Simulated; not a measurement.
## NbIr: pressure against volume per atom

Periodic Kohn-Sham DFT of a crystal at fixed atoms; pressure and stress are positive in compression; the energy is the free energy less that of spherical unpolarised free atoms; site moments are those in the method's own spheres, positive along +z. The results are calculated, by an electronic-structure code.

Cell of the first row (space group P4/mmm, No. 123):
```
NbIr
1.0
      2.8200     0.0000     0.0000
      0.0000     2.8200     0.0000
      0.0000     0.0000     3.7957
Nb Ir
1 1
Direct
  0.50000 0.50000 0.50000
  0.00000 0.00000 0.00000
```

Settings of every row: method frozen-core PAW; functional PBEsol; relativity scalar; k mesh 14x14x11; filling fermi-dirac; smearing width 0.05 eV; wave cutoff 420 eV; paw set soft_2.

Atom start moment: 0 on all atoms.

Limits: PAW files made with PBE; no spin-orbit coupling on heavy atoms; the cell comes from a prototype or a list of computed structures and needn't be the stable phase.

| row | volume per atom (Å³) | pressure (GPa) |
| --- | --- | --- |
| 1 | 15.092 | 9.296 |
| 2 | 15.726 | ? |
| 3 | 16.047 | -8.033 |
| 4 | 16.368 | -12.669 |
| 5 | 17.01 | -20.497 |

Question: what pressure should row 2 give?

Worked fit of pressure. Take u = (V_r/V)^(2/3) − 1 with V_r = 16.207 Å³ an atom, which is twice the finite (Eulerian) strain; such expansions in the strain, on which the Birch-Murnaghan equation of state is built, carry the rest volume and the bulk modulus. The shown rows have u = 0.04867, 0.00664, -0.00657, -0.03172. Least squares give pressure = −10.4112 + 352.221 × u + 1082.27 × u² GPa; a straight line predicts inner rows, each left out in turn, worse (root mean square 1.1 against 0.019 GPa). The rows lie off it by 0.001, -0.008, 0.010, -0.002 (root mean square 0.0065 GPa). The pressure vanishes at u = 0.0273, or V = 15.57 Å³ an atom, and there the bulk modulus at fixed shape and fractions is B = −V dP/dV = (2/3)(1 + u) dP/du = 282 GPa. Letting shape and atoms relax would as a rule lower it, by much in layered, chain or molecular crystals. The withheld row has u = 0.02029, so the fit gives −10.4112 + 352.221 × (0.02029) + 1082.27 × (0.02029)² = -2.819 GPa.

The calculation gave -2.843 GPa. The fit lies 0.024 GPa (0.081 % of the column's range) above it; its largest miss of a shown row is 0.010 GPa.

Timing: 5 timed runs behind this (inputs of 2 atoms) took 8.1 to 21 s of wall time each (median 10 s), on one thread of Arm Neoverse V1. Launch command: `dft run input.yaml --threads 1 --pin off --max-ram 2048MiB --backend cpu --events-out ev --progress --plain --runs-dir out`. The hosts were shared, so the times are rough. The program was a development build.
